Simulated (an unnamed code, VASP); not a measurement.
One calculation of ZrN, two programs

Contents of run.py:

```python
from ase import Atoms
from ase.calculators.vasp import Vasp
from ase.dft.bandgap import bandgap

atoms = Atoms(
    ['Zr', 'N'],
    cell=[[0.0, 2.3, 2.3], [2.3, 0.0, 2.3], [2.3, 2.3, 0.0]],
    scaled_positions=[[0.5, 0.5, 0.5], [0.0, 0.0, 0.0]],
    pbc=True,
)
calc = Vasp(
    directory='calc',
    xc='lda',
    pp='LDA',
    setups='gw',
    prec='Accurate',
    encut=550,
    ediff=1e-06,
    ismear=0,
    sigma=0.02,
    lreal=False,
    lasph=True,
    nelm=80,
    algo='Normal',
    isif=2,
    lwave=False,
    lcharg=True,
    lelf=True,
    lvhar=True,
    kpts=[10, 10, 10],
    gamma=True,
)
atoms.calc = calc

print('energy (eV):', atoms.get_potential_energy())
print('free energy (eV):', atoms.get_potential_energy(force_consistent=True))
print('forces (eV/A):')
print(atoms.get_forces())
print('stress (eV/A^3, Voigt):', atoms.get_stress())
print('Fermi level (eV):', calc.get_fermi_level())
gap, top, bottom = bandgap(calc)
print('band gap (eV):', gap, 'from (spin, k, band)', top, 'to', bottom)
```

Contents of input.yaml:

```yaml
crystal:
  lattice:
    - [0.0, 2.3, 2.3]
    - [2.3, 0.0, 2.3]
    - [2.3, 2.3, 0.0]
  atoms:
    - { symbol: Zr, position: [0.5, 0.5, 0.5] }
    - { symbol: "N", position: [0.0, 0.0, 0.0] }
hamiltonian:
  xc: lda
  pseudopotentials: { kind: paw }
kpoints:
  mp_grid: { grid: [10, 10, 10] }
scf:
  occupations: { method: gaussian, width: 0.02 }
output:
  forces: true
  stress: true
  eigenvalues: true
```

Alike in both runs: task single point; functional LDA; k mesh 10 × 10 × 10; occupations gaussian, width 0.02 eV; no spin polarisation.

|  | VASP | unnamed code |
| --- | --- | --- |
| version | VASP 6.6.1 | unnamed code |
| potentials or method | VASP PAW LDA potentials, release 64 (Zr_sv_GW, N_GW) | unnamed-code PAW |
| plane-wave cutoff (eV) | 550 | 420 |
| valence electrons in the cell | 17 | 17 |

|  | VASP | unnamed code | unnamed code less VASP |
| --- | --- | --- | --- |
| gap on the k mesh at the Fermi level (eV) | none | none | - |
| pressure (GPa) | -12.9 | -12.7 | +0.20 |

A gap of «none» marks a metal or a gap that the smearing closes.

Caveats: the pressure holds a Pulay correction of +0.5 GPa for the finite cutoff (unnamed code); the PAW data sets come from PBE, with cores solved anew for the run's functional, which leaves a small shift of forces and pressure (unnamed code).

How long it took:

|  | VASP | unnamed code |
| --- | --- | --- |
| wall time | not given | 0.53 s |
| run on | 1 core | 2 threads |
| processor | Intel Xeon Platinum 8488C (Sapphire Rapids) | Intel Xeon 6975P-C (Granite Rapids) |
| launch command | `python run.py` | `dft run input.yaml --threads 2 --pin off --max-ram 5632MiB --backend cpu --events-out ev --progress --plain --runs-dir out` |

Each time is that of a single run on a host shared with other jobs, which can slow it. A run may also have computed things that aren't shown. The unnamed code was a development build.
